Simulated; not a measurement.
**A run on Co3W that went wrong**

Someone meant to compute Co3W with PBE, plane waves and PAW and wrote this input.

```yaml
crystal:
  lattice:
    - [5.1199999708, 0.0, 0.0]
    - [-2.5599999854, 4.4340500421, 0.0]
    - [0.0, 0.0, 4.12]
  atoms:
    - { symbol: Co, position: [0.833, 0.666, 0.25], spin: 0.44 }
    - { symbol: Co, position: [0.167, 0.833, 0.75], spin: 0.44 }
    - { symbol: Co, position: [0.334, 0.167, 0.25], spin: 0.44 }
    - { symbol: Co, position: [0.167, 0.334, 0.75], spin: 0.44 }
    - { symbol: Co, position: [0.833, 0.167, 0.25], spin: 0.44 }
    - { symbol: Co, position: [0.666, 0.833, 0.75], spin: 0.44 }
    - { symbol: W, position: [0.3333333333, 0.6666666667, 0.25], spin: -0.15 }
    - { symbol: W, position: [0.6666666667, 0.3333333333, 0.75], spin: -0.15 }
basis:
  ecutwfc: 420
kpoints:
  mp_grid: { grid: [12, 12, 10] }
hamiltonian:
  xc: pbe
scf:
  occupations: { method: gaussian, width: 0.1 }
  max_iter: 2
  convergence: { accept_max_iter: true }
  initial_density: { chi_scale: 0, normalization: atom }
output:
  forces: true
  stress: true
  eigenvalues: true
  populations: true
magnetization:
  spin_polarized: true
```

Command:

```bash
dft run input.yaml --threads 2 --pin off --max-ram 5120MiB --backend cpu --events-out ev --progress --plain --runs-dir out
```

From the log (HF is the Harris–Foulkes energy, dr2 the density residual in eV):

```text
Warning: output.stress: scf.convergence.accept_max_iter lets an SCF close with its threshold on dr2 unmet. What such a close leaves in the stress no threshold then bounds, and a free energy that looks settled does not show it. To mend it, remove scf.convergence.accept_max_iter
Pseudopotential: Co, paw, valence charge 17, recommended cutoff 420 eV (normal)
Pseudopotential: W, paw, valence charge 14, recommended cutoff 420 eV (normal)
Crystal: 8 atoms, lattice volume = 93.534 Å³
Basis set: ecut = 420 eV, 1843 PW (Γ), exchange–correlation on 72×72×60 points (8 copies of the dense FFT grid, shifted against one another)
Bands: 80, of which v1, the nominal top of the filled ones, is band 65 counted from 1 (64 counted from 0)
Symmetry: 24 space group operations
Space group: P63/mmc (ITA 194), of the structure as read, at distance tolerance 4.5e-5 Å
k-points: 114 of 1440
Initial density: superposition of atomic densities
Starting moments: Σ|m| = 2.94 μB on 8 of 8 sites
SCF iter   1: HF=-51524.599423 eV  Δρ=7.82e-2 (↑7.82e-2 ↓4.59e-2) dr2=7.91e0  dr2_m=3.73e-1  M=1.097 μB ∫|m|=1.613 μB
spin=Collinear: Kerker preconditioning applied to the charge; magnetization (m = ρ↑ − ρ↓) channel mixes plain (no charge-response kernel on spin).
SCF iter   2: F=-51492.859297 eV  HF=-51531.408685 eV  Δρ=1.02e-1 (↑9.89e-2 ↓1.02e-1) dr2=4.12e1  dr2_m=1.65e-2  M=1.582 μB ∫|m|=2.218 μB
stopped at the declared iteration budget: scf.max_iter = 2 spent with dr2 = 4.1e1 eV against the standard gate 1.0e-7 eV (scf.convergence.accept_max_iter; the run is reported unconverged — every observable carries the unconverged density's error)
SCF 1 stopped at its iteration budget after 2 iterations (unconverged): F = -51492.859297 eV  dr2 = 4.12e1
SCF stopped at the declared iteration budget after 2 iterations (unconverged)
Magnetization: 1.5820 μB (65.7910 up, 64.2090 down)
Absolute magnetization: 2.2189 μB (∫|ρ↑−ρ↓|, with the PAW one-centre terms)
Per-site moments (μB) at R_I (Å): [(0.3146, 1.0451), (0.3146, 1.0451), (0.3146, 1.0451), (0.3146, 1.0451), (0.3146, 1.0451), (0.3146, 1.0451), (-0.0777, 1.0451), (-0.0777, 1.0451)]
Free energy (F): -51492.859297 eV
E sigma→0 (E₀):  -51492.844967 eV
Entropy (-TS):   -0.028661 eV (-3.583 meV/atom)
Fermi energy:    20.026033 eV
--- Forces (eV/Å), atoms counted from 1 ---
  atom   1  Co     0.00000000     2.07927658     0.00000000
  atom   2  Co    -1.80070634     1.03963829     0.00000000
  atom   3  Co    -1.80070634    -1.03963829    -0.00000000
  atom   4  Co    -0.00000000    -2.07927658    -0.00000000
  atom   5  Co     1.80070634    -1.03963829    -0.00000000
  atom   6  Co     1.80070634     1.03963829     0.00000000
  atom   7  W     -0.00000000    -0.00000000     0.00000000
  atom   8  W      0.00000000     0.00000000    -0.00000000
--- Stress (GPa, compression-positive) ---
       41.862970      -0.000000       0.000000
        0.000000      41.862970       0.000000
        0.000000       0.000000      49.048809
  P = ⅓ Tr σ = 44.2582 GPa (442.582 kbar)
```

Question: Name the fault and the cure.

Answer: The fault is an unconverged density accepted at the iteration limit. The numbers come from a density that isn't self-consistent. The cure is a higher limit and no acceptance.

The change to the input (which also takes the starting density of the reference run):

```diff
 scf:
-  max_iter: 2
-  convergence: { accept_max_iter: true }
-  initial_density: { chi_scale: 0, normalization: atom }
```

The mended run converges, with site moments (μB) Co +0.40 (×6), W -0.14 (×2), a pressure of -1.74 GPa.

The mended run took 4.2 min on 2 threads of Intel(R) Xeon(R) Processor @ 2.50GHz (Skylake/Cascade Lake), with other jobs on the host, peak memory 1.4 GiB.